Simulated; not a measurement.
These are results of an electronic-structure code, DFT PBE, scalar-relativistic, plane waves, PAW, and for the lanthanide a 4f-in-core norm-conserving potential, not measurements. Cutoff 690 eV, Γ-centred meshes of about 0.25 Å⁻¹ or finer for metals and 0.3 Å⁻¹ for insulators (2π included), Gaussian smearing. No spin polarisation.

A is a structure of SmBi on record, a cell as deposited in COD. B is the lowest cell that a search over 23 trial structures found without seeing A, relaxed at this level.

A.

```cif
data_structure
_symmetry_space_group_name_H-M 'Fm-3m'
_symmetry_Int_Tables_number 225
_cell_length_a 6.3620
_cell_length_b 6.3620
_cell_length_c 6.3620
_cell_angle_alpha 90.000
_cell_angle_beta 90.000
_cell_angle_gamma 90.000
_cell_volume 257.50
loop_
_atom_site_label
_atom_site_type_symbol
_atom_site_symmetry_multiplicity
_atom_site_Wyckoff_symbol
_atom_site_fract_x
_atom_site_fract_y
_atom_site_fract_z
_atom_site_occupancy
Sm1 Sm 4 a 0.00000 0.00000 0.00000 1
Bi1 Bi 4 b 0.50000 0.00000 0.00000 1
```

B.

```cif
data_structure
_symmetry_space_group_name_H-M 'Fm-3m'
_symmetry_Int_Tables_number 225
_cell_length_a 6.4308
_cell_length_b 6.4308
_cell_length_c 6.4308
_cell_angle_alpha 90.000
_cell_angle_beta 90.000
_cell_angle_gamma 90.000
_cell_volume 265.94
loop_
_atom_site_label
_atom_site_type_symbol
_atom_site_symmetry_multiplicity
_atom_site_Wyckoff_symbol
_atom_site_fract_x
_atom_site_fract_y
_atom_site_fract_z
_atom_site_occupancy
Sm1 Sm 4 b 0.50000 0.00000 0.00000 1
Bi1 Bi 4 a 0.00000 0.00000 0.00000 1
```

Question: Did the search find A's structure, and how do the energies compare once A is relaxed?

Answer: A relaxes into the same structure; its volume changes by 3.3 % to 33.24 Å³/atom. The two are level, and the search found it.

Spin–orbit coupling, which can matter for Bi, is left out. Some structure types and database cells were kept out of the candidates from the start, so a known form may be missing.

The lanthanide is trivalent by construction, without f bands, f moments or other valences.

Timing: 3 of the runs behind this (PBE cell relaxation; inputs of 2 atoms) took 18 to 25 s of wall time each, on one thread of Intel Xeon 6975P-C (Granite Rapids). Launch command: `dft run input.yaml --threads 1 --pin off --max-ram 2816MiB --backend cpu --events-out ev --progress --plain --runs-dir out`. The hosts were shared, and the program was a development build.
